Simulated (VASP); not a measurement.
Mn2AlB2, 5 atoms in the cell. The structure is orthorhombic, space group Cmmm (No. 65). Conventional cell: a = 2.920 Å, b = 11.080 Å, c = 2.890 Å, α = 90.00°, β = 90.00°, γ = 90.00°. Mn (site symmetry m2m) has 6 B at 2.17 Å as nearest neighbours. Al (site symmetry mmm) is surrounded by 2 B at 2.32 Å and 8 Mn at 2.61 Å. B (site symmetry m2m) has 2 B at 1.72 Å as nearest neighbours. 

- Program: VASP 6.6.1
- Task: single point
- Functional: PBE
- Potentials or basis: VASP PAW PBE potentials, release 64 (Mn_pv, Al, B)
- Cutoff: 520 eV
- k mesh: 6 × 6 × 6
- Occupations: gaussian, width 0.1 eV
- Spin: collinear spin, typed start
- Starting moments: [4.0, 4.0, 0.0, 0.0, 0.0] μB
- Dipole correction: no
- Further INCAR settings: ALGO = Normal; EDIFF = 1e-06; NBANDS = 30

Potentials or basis: VASP PAW PBE potentials, release 64 (Mn_pv, Al, B).

Launch:

```sh
$ cat potpaw_PBE.64/Mn_pv/POTCAR potpaw_PBE.64/Al/POTCAR potpaw_PBE.64/B/POTCAR > POTCAR
$ mpirun -np 1 vasp_std > vasp.out
```

Hardware: 1 thread of Intel(R) Xeon(R) Platinum 8375C CPU @ 2.90GHz (Ice Lake), with other jobs on the host.

**Question.** How long does it take, and how much memory?

**Answer.** Run time: 3.9 min on 1 thread of Intel(R) Xeon(R) Platinum 8375C CPU @ 2.90GHz (Ice Lake) (shared host), peak memory 0.33 GiB. Counts: scf iterations 15, k points 52.
